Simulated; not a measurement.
Runs of the program on SiO2. Symmetry: P6_322, No. 182, hexagonal system. The conventional cell has a = 5.069 Å, b = 5.069 Å, c = 8.558 Å, α = 90.00°, β = 90.00°, γ = 120.00°. Si (site symmetry 3) has 4 O at 1.60 to 1.61 Å as nearest neighbours. Around O (site symmetry 2) lie 2 Si at 1.61 Å. O (site symmetry 32) is surrounded by 2 Si at 1.60 Å. The cell comes from a database or a generator and needn't be the stable form of this composition.

```csv
task,level,cell,k mesh,cutoff (eV),gap on the mesh (eV),pressure (GPa),relaxed volume (Å³/atom),largest force (eV/Å)
single point,PBE,as given,5 × 5 × 3,420,(b),4.1,-,0.25
relaxation of cell and atoms,r2SCAN+D3(BJ),relaxed,6 × 6 × 3,500,6.24,0.0,15.38,-
relaxation of cell and atoms,RPBE,relaxed,6 × 6 × 3,420,(c),0.0,(a),-
single point,PBE,as given,6 × 6 × 3,350,5.60,4.0,-,0.25
```

Alike in all rows: potentials or basis built-in PAW; no spin polarisation; smearing fermi-dirac 0.05 eV.

Q: Estimate the missing entries.

A: (a) 16.53; (b) 5.62; (c) 5.52.

Caveats: odd divisions of the mesh miss points on the zone boundary, where band edges often lie, so the gap on the mesh can be too wide; the plane-wave basis is chosen anew once the cell has moved, so the energies of steps on either side of that aren't comparable (some runs); the PAW data sets come from PBE, with cores solved anew for the run's functional, which leaves a small shift of forces and pressure (some runs); the dispersion damping was fitted for another functional or another form of the correction (some runs); the pressure holds a Pulay correction of +5.1 GPa for the finite cutoff (some runs); the cutoff lies under the one recommended for these potentials (some runs).

A k mesh can miss the band edges.

Wall times with 12 atoms in the input: PBE single point (2 runs), 2.7 to 4.8 s each; RPBE cell relaxation, 29 s; r2SCAN+D3(BJ) cell relaxation, 49 s. They ran on 4 threads of Arm Neoverse V1. Launch command: `dft run input.yaml --threads 4 --pin off --max-ram 11264MiB --backend cpu --events-out ev --progress --plain --runs-dir out`. This isn't a like-for-like benchmark. The hosts were shared, and the program was a development build.
